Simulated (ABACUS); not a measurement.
Crystal: WO3.

```xyz
8
Lattice="5.3031 0.0000 0.0000 0.0000 5.3031 0.0000 0.0000 0.0000 3.9348" Properties=species:S:1:pos:R:3 pbc="T T T"
W     0.0000    2.6515    0.2613
W     2.6515    0.0000    3.6735
O     0.0000    2.6515    1.9910
O     2.6515    0.0000    1.9438
O     1.3258    1.3258    0.0000
O     3.9773    1.3258    0.0000
O     3.9773    3.9773    0.0000
O     1.3258    3.9773    0.0000
```

Below is the output of ABACUS 3.10.1 for this cell. Logs are shortened: lines on timing, memory, paths and dates and some standing lists are left out, and cuts for length are marked.

```text
ABACUS v3.10.1

               Atomic-orbital Based Ab-initio Computation at UStc

 ------------------------------------------------------------------------------------

 READING GENERAL INFORMATION
                           global_out_dir = OUT.WO3/
                           global_in_card = INPUT
                               pseudo_dir = ./
                              orbital_dir =
                                    DSIZE = 4
                                    GSIZE = 1

 READING UNITCELL INFORMATION
                                    ntype = 2
                  lattice constant (Bohr) = 10.0214
              lattice constant (Angstrom) = 5.3031

 READING ATOM TYPE 1
                               atom label = W
                      L=0, number of zeta = 1
                      L=1, number of zeta = 1
                      L=2, number of zeta = 1
             number of atom for this type = 2

 READING ATOM TYPE 2
                               atom label = O
                      L=0, number of zeta = 1
                      L=1, number of zeta = 1
                      L=2, number of zeta = 1
             number of atom for this type = 6

                        TOTAL ATOM NUMBER = 8
DIRECT COORDINATES
    atom                   x                   y                   z     mag                  vx                  vy                  vz
taud_W1            0.0000000000        0.5000000000        0.0664000000  0.0000        0.0000000000        0.0000000000        0.0000000000
taud_W2            0.5000000000        0.0000000000        0.9336000000  0.0000        0.0000000000        0.0000000000        0.0000000000
taud_O1            0.0000000000        0.5000000000        0.5060000000  0.0000        0.0000000000        0.0000000000        0.0000000000
[... 256 lines left out ...]
 E_Fermi        0.4050348490         5.5107818345
----------------------------------------------------------
[... 111 lines left out ...]
 Density error is 1.89023861986e-09
                          Error Threshold = 2.45126987207e-11
----------------------------------------------------------
     Energy           Rydberg                 eV
----------------------------------------------------------
 E_KohnSham     -501.0674168097      -6817.3719507531
 E_KS(sigma->0) -501.0674081383      -6817.3718327727
 E_Harris       -501.0672042561      -6817.3690588134
 E_band         -52.1278999204       -709.2364636917
 E_one_elec     -250.4215117136      -3407.1594610791
 E_Hartree      149.7013223126       2036.7909815857
 E_xc           -112.8415230858      -1535.2876849649
 E_Ewald        -287.5056869801      -3911.7155503339
 E_entropy(-TS) -0.0000173428        -0.0002359608
 E_descf        0.0000000000         0.0000000000
 E_exx          0.0000000000         0.0000000000
 E_Fermi        0.4644550151         6.3192346695
----------------------------------------------------------

 charge density convergence is achieved
 final etot is -6817.3719508 eV
 EFERMI = 6.3192346695 eV

 STATE ENERGY(eV) AND OCCUPATIONS    NSPIN == 1
 1/6 kpoint (Cartesian) = 0.0000 0.0000 0.0000 (9693 pws)
       1       -68.4116      0.0208333
       2       -68.4103      0.0208333
       3       -32.9214      0.0208333
       4       -32.9174      0.0208333
       5       -32.8418      0.0208333
       6       -32.8418      0.0208333
[... 272 lines left out ...]
      44        15.4753    6.17052e-82
      45        16.8510        0.00000

------------------------------------------------------------------------------------------
 TOTAL-FORCE (eV/Angstrom)
------------------------------------------------------------------------------------------
                        W1         0.0000000000         0.0000000000        -0.7486083428
                        W2         0.0000000000         0.0000000000         0.7486083428
                        O1         0.0000000000         0.0000000000         0.9297244624
                        O2         0.0000000000         0.0000000000        -0.9297244624
                        O3         0.0000000000         0.0000000000         0.0000000000
                        O4         0.0000000000         0.0000000000         0.0000000000
                        O5         0.0000000000         0.0000000000         0.0000000000
                        O6         0.0000000000         0.0000000000         0.0000000000
------------------------------------------------------------------------------------------

----------------------------------------------------------------
 TOTAL-STRESS (KBAR)
----------------------------------------------------------------
        16.2135147124         0.0000000000         0.0000000000
         0.0000000000        16.2135147124         0.0000000000
         0.0000000000         0.0000000000        51.9719303311
----------------------------------------------------------------
 TOTAL-PRESSURE: 28.132987 KBAR

 --------------------------------------------
 !FINAL_ETOT_IS -6817.3719507530913688 eV
 --------------------------------------------
```

Task: Write the input and the command behind it.

Result: Single point with PBEsol, no spin polarisation. The files as run (others can give the same):

INPUT
```
INPUT_PARAMETERS
suffix              WO3
calculation         scf
basis_type          pw
pseudo_dir          ./
latname             st
symmetry            1
dft_functional      pbesol
ecutwfc             84
pseudo_rcut         7
nspin               1
nbands              45
ks_solver           dav
smearing_method     fd
smearing_sigma      0.00367493
scf_thr             1e-08
scf_nmax            100
mixing_type         broyden
mixing_beta         0.7
cal_force           1
cal_stress          1
out_chg             1
kpar                4
```

STRU
```
ATOMIC_SPECIES
W 183.8400 74_W_14_2.3_2.5_pbe_n_v1.0.upf
O 15.9990 08_O_6_1.2_1.4_pbe_n_v1.0.upf

LATTICE_CONSTANT
10.0214066115

LATTICE_PARAMETERS
0.7419811054

ATOMIC_POSITIONS
Direct

W
0.0
2
0.0000000000 0.5000000000 0.0664000000 1 1 1
0.5000000000 0.0000000000 0.9336000000 1 1 1

O
0.0
6
0.0000000000 0.5000000000 0.5060000000 1 1 1
0.5000000000 0.0000000000 0.4940000000 1 1 1
0.2500000000 0.2500000000 0.0000000000 1 1 1
0.7500000000 0.2500000000 0.0000000000 1 1 1
0.7500000000 0.7500000000 0.0000000000 1 1 1
0.2500000000 0.7500000000 0.0000000000 1 1 1
```

KPT
```
K_POINTS
0
Gamma
4 4 6 0 0 0
```

Potentials or basis: SPMS ONCV 1.0 PBE, plane waves.
Command:
```console
$ OMP_NUM_THREADS=1 mpirun -np 4 abacus > log
```

Caveat: the cell was measured hot, at 1200 K.

Cost: the PBEsol band structure behind this (8 atoms in its input) needed 1.8 min of wall time on 4 MPI ranks of Intel Xeon Platinum 8175M (Skylake/Cascade Lake). The host was shared with other jobs, which can slow a run.
